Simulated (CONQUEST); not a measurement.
# HfN (Fm-3m) in CONQUEST: settings compared

Aim: see how the results for HfN move with the level of theory and the settings. Levels: PW91, revPBE, OLYP. Tasks: molecular dynamics, single point.

All numbers are computed with CONQUEST 1.3; they aren't measurements. Logs are shortened: lines on timing, memory, paths and dates and some standing lists are left out, and cuts for length are marked.

## (1) Starting point

It takes space group Fm-3m (No. 225, cubic). The conventional cell has a = 4.512 Å, b = 4.512 Å, c = 4.512 Å, α = 90.00°, β = 90.00°, γ = 90.00°. Around Hf (site symmetry m-3m) lie 6 N at 2.26 Å. N (site symmetry m-3m) has 6 Hf at 2.26 Å as nearest neighbours.

## (2) Molecular dynamics, PW91, collinear spin, antiferromagnetic start (volume scaled by 1.15)

Conquest_input reads:

```
IO.Title HfN
IO.Coordinates coords.dat
IO.FractionalAtomicCoords T
IO.Iprint 2
IO.Iprint_init 1
General.NumberOfSpecies 3
General.PseudopotentialType hamann
General.FunctionalType -109134
General.DifferentFunctional T
AtomMove.TypeOfRun md
Grid.GridCutoff 120
DM.SolutionMethod diagon
Diag.MPMesh T
Diag.GammaCentred T
Diag.MPMeshX 4
Diag.MPMeshY 4
Diag.MPMeshZ 3
Diag.kT 0.00367493
minE.SCTolerance 1e-5
SC.MaxIters 100
IO.AtomChargeOutput T
Spin.SpinPolarised T
Spin.FixSpin F
SC.LinearMixingFactor 0.3
SC.MaxPulay 8
SC.AbsResidual T
AtomMove.NumSteps 10
AtomMove.WriteExtXYZ T
AtomMove.OutputFreq 1
AtomMove.WriteXSF F
AtomMove.IonTemperature 600
AtomMove.Timestep 1
MD.Ensemble nvt
General.RNGSeed 282
MD.Thermostat nhc
MD.tauT 100
%block ChemicalSpeciesLabel
1 178.490 Hf_1
2 178.490 Hf_2
3 14.010 N
%endblock
%block Hf_1
Atom.SpinNeUp 6.2500
Atom.SpinNeDn 5.7500
%endblock
%block Hf_2
Atom.SpinNeUp 5.7500
Atom.SpinNeDn 6.2500
%endblock
%block N
Atom.SpinNeUp 2.5000
Atom.SpinNeDn 2.5000
%endblock
```

coords.dat reads:

```
    6.3166319640     0.0000000000     0.0000000000
    0.0000000000     6.3166319640     0.0000000000
    0.0000000000     0.0000000000     8.9330665921
4
  0.0000000000   0.0000000000   0.0000000000 1 T T T
  0.5000000000   0.5000000000   0.5000000000 2 T T T
  0.0000000000   0.0000000000   0.5000000000 3 T T T
  0.5000000000   0.5000000000   0.0000000000 3 T T T
```

Potentials or basis: PseudoDojo NC PBE, SZ, grid cutoff 120 Ha.

Run with:

```bash
> Conquest
```

What it wrote:

```text
Simulation cell dimensions:     6.3166 a0 x     6.3166 a0 x     8.9331 a0

      Atomic coordinates (a0)
         Atom         X         Y         Z  Species
            1    0.0000    0.0000    0.0000        1
            2    3.1583    3.1583    4.4665        2
            3    0.0000    0.0000    4.4665        3
            4    3.1583    3.1583    0.0000        3

         Monkhorst-Pack mesh:   4 x   4 x   3 gamma-centred
        This calculation includes non-local pseudopotentials,
         with a maximum core radius of      8.28664387

    Job title: HfN
    Job to be run: NVT MD run for    10 steps
      Initial ion temperature:   600.000K

    Ground state search:
      Support functions represented with PAO basis
      1:1 PAO to SF mapping
      Spin-polarised electrons; population difference free
      Solving for the K matrix using diagonalisation
      Using Fermi-Dirac smearing

    Integration grid size:     32 x   32 x   48

    Integration grid spacing:  0.197 a0 x 0.197 a0 x 0.186 a0

    Number of species:  3
    --------------------------------------------------------
    |   #  mass (au)  Charge (e)  SF Rad (a0)  NSF  Label  |
    --------------------------------------------------------
    |   1    178.490      12.000        8.488   10  Hf_1   |
    |   2    178.490      12.000        8.488   10  Hf_2   |
    |   3     14.010       5.000        5.724    4  N      |
    --------------------------------------------------------
          SCF tolerance:                 0.00001000
          SCF iterations:               100

    LibXC version:  6. 2. 2
    Using the GGA functional Perdew & Wang 91
    Using the GGA functional Perdew & Wang 91

           radial cut-off to be used is taken to be max PAO cut-off radius for this species:    8.286644

           greatest ang. mom. for making density from PAOs:  2

           radial cut-off to be used is taken to be max PAO cut-off radius for this species:    8.286644

           greatest ang. mom. for making density from PAOs:  2

           radial cut-off to be used is taken to be max PAO cut-off radius for this species:    5.483972

           greatest ang. mom. for making density from PAOs:  1
    Minimum blocs/proc is      768. Maximum blocs/proc is      768
    set_atom_dens: In set_atomic_density, electrons (spin=1):      17.000000000000
    set_atom_dens: In set_atomic_density, electrons (spin=2):      17.000000000000
 matrix_size & matrix_size_padH =           28          28

    Screened ion int: energy:     -89.974316591049 Ha

    md_run: starting MD run with     10 steps
    init_md: MD ensemble is nvt
    init_vel: initial kinetic energy is     600.000 K
    init_thermo: starting
    init_nhc: Parameters:
       Number of NHC thermostats n_nhc =          5
       NHC velocity drag factor t_drag =      1.00000000
       Multiple time step order  n_mts =          1
[... 81 lines left out ...]
      | Number of electrons (u/d)=        17.000014       17.000014
      | GS Energy as E-(1/2)TS   =      -133.817936041618111 Ha
      | Free Energy as E-TS      =      -133.819387926293814 Ha
      |* Harris-Foulkes energy   =      -133.816484156942408 Ha
      |* DFT total energy        =      -133.816484156334610 Ha

      force: Maximum force :        0.00796804(Ha/a0) on atom         2 in x direction
      force: Force Residual:        0.00735998 Ha/a0
      force: Total stress:         24.66909567    24.26291841    27.59778649 GPa
      force: Average pressure:    -25.50993352 GPa

      get_E_and_F: Change in energy during last step of electronic optimisation: -0.15854E-06
    integrate_pt: second call

    MD step:      9 KE:         0.00656568 Ha IntEnergy:        -133.81648416 Ha TotalEnergy:        -133.80991848 Ha
    Ionic temperature       :    345.55120967 K
    Maximum force:               0.00796804 Ha/a0
    Force Residual:              0.00735998 Ha/a0
    Energy change:               0.00018756 Ha
    Conserved quantity H'   :   -133.80385438 Ha
    Components of conserved quantity
    Kinetic energy          :      0.00656568 Ha
    Potential energy        :   -133.81648416 Ha
    Nose-Hoover energy      :      0.00632275 Ha

      Simulation cell dimensions:     6.3166 a0 x     6.3166 a0 x     8.9331 a0

      Atomic coordinates (a0)
         Atom         X         Y         Z  Species
            1    0.0422    6.2951    8.9275        1
            2    3.1074    3.1810    4.4763        2
            3    0.0816    0.0812    4.4383        3
            4    3.1883    3.0614    8.9074        3
    get_T_and_KE: KE:     0.006444 Ha
    get_T_and_KE: T:    339.124454 K
    get_P_and_stress:  P:   -25.155348 GPa
    get_P_and_stress: PV:     0.000000 Ha
    write_md_data: starting

    md_run: iteration    10
    integrate_pt: first call
    update_pos_and_box: starting

    Screened ion int: energy:     -89.967141026715 Ha

      PulayMixSC: Starting Pulay mixing, A_up =  0.300 A_dn =  0.300
      PulayMixSC: Spin populations are to be relaxed.
          Harris-Foulkes Energy            :      -133.816292307919184 Ha
          Free Energy (E-TS)               :      -133.819177532424675 Ha
      PulayMixSC: Pulay iteration     1 residual:              0.95420E-02
          Harris-Foulkes Energy            :      -133.816291885577698 Ha
          Free Energy (E-TS)               :      -133.819177139521997 Ha
      PulayMixSC: Pulay iteration     2 residual:              0.17889E-03
          Harris-Foulkes Energy            :      -133.816291923107542 Ha
          Free Energy (E-TS)               :      -133.819177035469750 Ha
      PulayMixSC: Pulay iteration     3 residual:              0.82678E-04
          Harris-Foulkes Energy            :      -133.816291771556166 Ha
          Free Energy (E-TS)               :      -133.819176904417589 Ha
      PulayMixSC: Pulay iteration     4 residual:              0.27330E-04
[... 13 lines left out ...]
      force: Maximum force :        0.00859853(Ha/a0) on atom         2 in x direction
      force: Force Residual:        0.00794422 Ha/a0
      force: Total stress:         24.62267499    24.19156460    27.53972965 GPa
      force: Average pressure:    -25.45132308 GPa

      get_E_and_F: Change in energy during last step of electronic optimisation: -0.10659E-06
    integrate_pt: second call

    MD step:     10 KE:         0.00611750 Ha IntEnergy:        -133.81629172 Ha TotalEnergy:        -133.81017422 Ha
    Ionic temperature       :    321.96347901 K
    Maximum force:               0.00859853 Ha/a0
    Force Residual:              0.00794422 Ha/a0
    Energy change:               0.00019244 Ha
    Conserved quantity H'   :   -133.80385148 Ha
    Components of conserved quantity
    Kinetic energy          :      0.00611750 Ha
    Potential energy        :   -133.81629172 Ha
    Nose-Hoover energy      :      0.00654468 Ha

      Simulation cell dimensions:     6.3166 a0 x     6.3166 a0 x     8.9331 a0

      Atomic coordinates (a0)
         Atom         X         Y         Z  Species
            1    0.0464    6.2930    8.9269        1
            2    3.1025    3.1833    4.4772        2
            3    0.0884    0.0878    4.4360        3
            4    3.1910    3.0534    8.9055        3
    get_T_and_KE: KE:     0.006013 Ha
    get_T_and_KE: T:    316.484316 K
    get_P_and_stress:  P:   -25.120410 GPa
    get_P_and_stress: PV:     0.000000 Ha
    write_md_data: starting

    BIBLIOGRAPHY: Please consider citing the following references in the conquest.bib file

    CONQUEST:         Bowler2002pt, Miyazaki2004, Nakata2020
    Basis:            Bowler2019
    DM:               Bowler:2006xr
    Pseudopotentials: Hamann2013, Bowler2019
    MD:               Arita2014, Martyna1996, Hirakawa2017
    XC references from LibXC:
      J. P. Perdew. In P. Ziesche and H. Eschrig, editors, Proceedings of the 75. WE-Heraeus-Seminar and 21st Annual Internati
      J. P. Perdew, J. A. Chevary, S. H. Vosko, K. A. Jackson, M. R. Pederson, D. J. Singh, and C. Fiolhais.,  Phys. Rev. B 46
      J. P. Perdew. In P. Ziesche and H. Eschrig, editors, Proceedings of the 75. WE-Heraeus-Seminar and 21st Annual Internati
      J. P. Perdew, J. A. Chevary, S. H. Vosko, K. A. Jackson, M. R. Pederson, D. J. Singh, and C. Fiolhais.,  Phys. Rev. B 46

    Warnings written to file Conquest_warnings; please check
```

Run time: 3.3 min. Hardware: 1 thread of Intel Xeon Platinum 8488C (Sapphire Rapids), shared host; peak memory 0.44 GiB.

These settings aren't checked as converged (typed here: SC.AbsResidual = T): the numbers below hold their error.

What came out:

```yaml
Mulliken_charges: Hf +0.80; N -0.80 e
```

Caveat: the k mesh is coarse (spacing up to 0.47 Å⁻¹), so the values aren't converged; the potentials were made for another functional, which shifts forces and pressure; the atomic basis is small; Mulliken charges move with the basis; the basis of atomic orbitals isn't converged, which shifts pressures, moduli and gaps.

## (3) Single point, revPBE (atoms moved at random, drawn with an rms of 0.05 Å)

Conquest_input reads:

```
IO.Title HfN
IO.Coordinates coords.dat
IO.FractionalAtomicCoords F
IO.Iprint 2
IO.Iprint_init 1
General.NumberOfSpecies 2
General.PseudopotentialType hamann
General.FunctionalType 102
General.DifferentFunctional T
AtomMove.TypeOfRun static
AtomMove.FullStress T
Grid.GridCutoff 100
DM.SolutionMethod diagon
Diag.MPMesh T
Diag.GammaCentred T
Diag.MPMeshX 5
Diag.MPMeshY 5
Diag.MPMeshZ 4
Diag.kT 0.00367493
minE.SCTolerance 1e-6
SC.MaxIters 100
IO.AtomChargeOutput T
IO.DumpChargeDensity T
IO.DumpTotPot T
%block ChemicalSpeciesLabel
1 178.490 Hf
2 14.010 N
%endblock
```

coords.dat reads:

```
    6.0291065663     0.0000000000     0.0000000000
    0.0000000000     6.0291065663     0.0000000000
    0.0000000000     0.0000000000     8.5264442743
4
  2.9569994319   2.9696183519   4.2124642144 1 T T T
  5.9715527150   5.9841716351   8.4756863515 1 T T T
  2.9674569172   2.9227390338   0.0446828312 2 T T T
  5.9820102004   5.9372923170   4.3079049684 2 T T T
```

Potentials or basis: PseudoDojo NC PBEsol, DZP, grid cutoff 100 Ha.

Run with:

```bash
> Conquest
```

It took 72 s on 1 thread of Intel Xeon Platinum 8488C (Sapphire Rapids), shared host; peak memory 0.68 GiB.

The run converged. Its results:

| Property | Result |
| --- | --- |
| Pressure | 8.8 GPa |
| Band gap on the k mesh | none (metal or under the smearing width) |
| Mulliken charges | Hf +1.20; N -1.20 e |

Caveat: the k mesh is coarse (spacing up to 0.39 Å⁻¹), so the values aren't converged; the potentials were made for another functional, which shifts forces and pressure; Mulliken charges move with the basis; the basis of atomic orbitals isn't converged, which shifts pressures, moduli and gaps. Spin-orbit coupling is left out, which matters for the levels of Hf.

## (4) Single point, OLYP

Conquest_input reads:

```
IO.Title HfN
IO.Coordinates coords.dat
IO.FractionalAtomicCoords T
IO.Iprint 2
IO.Iprint_init 1
General.NumberOfSpecies 2
General.PseudopotentialType hamann
General.FunctionalType -110131
General.DifferentFunctional T
AtomMove.TypeOfRun static
AtomMove.FullStress T
Grid.GridCutoff 100
DM.SolutionMethod diagon
Diag.MPMesh T
Diag.GammaCentred T
Diag.MPMeshX 5
Diag.MPMeshY 5
Diag.MPMeshZ 4
Diag.kT 0.00183747
minE.SCTolerance 1e-6
SC.MaxIters 100
IO.AtomChargeOutput T
%block ChemicalSpeciesLabel
1 178.490 Hf
2 14.010 N
%endblock
```

coords.dat reads:

```
    6.0291065663     0.0000000000     0.0000000000
    0.0000000000     6.0291065663     0.0000000000
    0.0000000000     0.0000000000     8.5264442743
4
  0.0000000000   0.0000000000   0.0000000000 1 T T T
  0.5000000000   0.5000000000   0.5000000000 1 T T T
  0.0000000000   0.0000000000   0.5000000000 2 T T T
  0.5000000000   0.5000000000   0.0000000000 2 T T T
```

Potentials or basis: PseudoDojo NC PBE, DZP, grid cutoff 100 Ha.

Run with:

```bash
> Conquest
```

It took 71 s on 1 thread of Intel Xeon Platinum 8488C (Sapphire Rapids), shared host; peak memory 0.69 GiB.

The run converged, but a check on its numbers failed (symmetry, net force, bounds or a known fault of this set-up), so they aren't taken as properties of the crystal.

Caveat: the k mesh is coarse (spacing up to 0.39 Å⁻¹), so the values aren't converged; the potentials were made for another functional, which shifts forces and pressure; Mulliken charges move with the basis; the basis of atomic orbitals isn't converged, which shifts pressures, moduli and gaps; the run breaks the cell's symmetry a little.
